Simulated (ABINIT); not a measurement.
Wanted: the native input for an ABINIT 10.8.3 (patched build) run.

```yaml
Task: single point
Functional: PBE
Potentials_or_basis: JTH PAW PBE v2.0
Cutoff: 626 eV
k_mesh: 7 × 7 × 7
Occupations: fermi-dirac, width 0.05 eV
Spin: no spin polarisation
Fine-grid_cutoff: 1224.51 eV
Exchange_and_correlation_inside_the_PAW_spheres: full angular mesh (pawxcdev 0, this build's default; the released program takes 1)
```

Crystal: BaLiF3.

```xyz
5
Lattice="3.9886 0.0000 0.0000 0.0000 3.9886 0.0000 0.0000 0.0000 3.9886" Properties=species:S:1:pos:R:3 pbc="T T T"
Ba    0.0278   -0.0408   -0.0075
F     1.9888   -0.0028    1.9412
F     1.9889    2.0039    0.0386
F     0.0023    1.9501    2.0004
Li    1.9620    1.9764    1.9517
```

The cell comes from a database or a generator and needn't be the stable form of this composition.

The cell isn't the ideal one: atoms moved at random, drawn with an rms of 0.05 Å.

One way to write it, as run:

run.abi

```
# Pseudopotentials
pp_dirpath "./"
pseudos "Ba.GGA_PBE-JTH.xml, F.GGA_PBE-JTH.xml, Li.GGA_PBE-JTH.xml"

# Structure
acell 7.5373269253 7.5373269253 7.5373269253
rprim
     1.0000000000     0.0000000000     0.0000000000
     0.0000000000     1.0000000000     0.0000000000
     0.0000000000     0.0000000000     1.0000000000
ntypat 3
znucl 56 9 3
natom 5
typat 1 2 2 2 3
xred
     0.0069630000    -0.0102220000    -0.0018910000
     0.4986350000    -0.0006980000     0.4866790000
     0.4986450000     0.5024160000     0.0096690000
     0.0005750000     0.4889280000     0.5015200000
     0.4919120000     0.4955160000     0.4893140000
chkprim 0
chksymtnons 0
tolsym 1.0e-6

# Plane-wave basis
ecut 23.0
pawecutdg 45.0

# k points
kptopt 1
ngkpt 7 7 7
nshiftk 1
shiftk 0.0 0.0 0.0

# Exchange and correlation
ixc 11

# Bands and occupations
nband 21
occopt 3
tsmear 0.05 eV

# SCF cycle
nstep 100
tolvrs 1.0e-9

# Output
iomode 3
prtwf 0
prteig 0
prtebands 0
enunit 2
prtden 1
prtvha 1
prtvclmb 1
prtpot 1
```

Potentials or basis: JTH PAW PBE v2.0.

Command:

```console
$ abinit run.abi > log 2>&1
```

Results of the run:

```json
{
 "Pressure": "3.4 GPa",
 "Largest force": "0.369 eV/Å",
 "Band gap on the k mesh": "6.67 eV, direct",
 "Valence electrons inside the program's atomic spheres": "Ba 6.50; F 5.68, 5.67; Li 2.10"
}
```

Caveat: this set's barium file shifts pressures by 1.5 GPa and gaps by 0.1 eV against other sets; spin-orbit coupling is left out, which moves the levels of the heavy elements; an odd mesh through Γ misses points on the zone boundary, where band edges often lie.

It took 2.2 min on 1 thread of AMD EPYC 9R45 (Zen 5), on a shared host, peak memory 0.36 GiB.
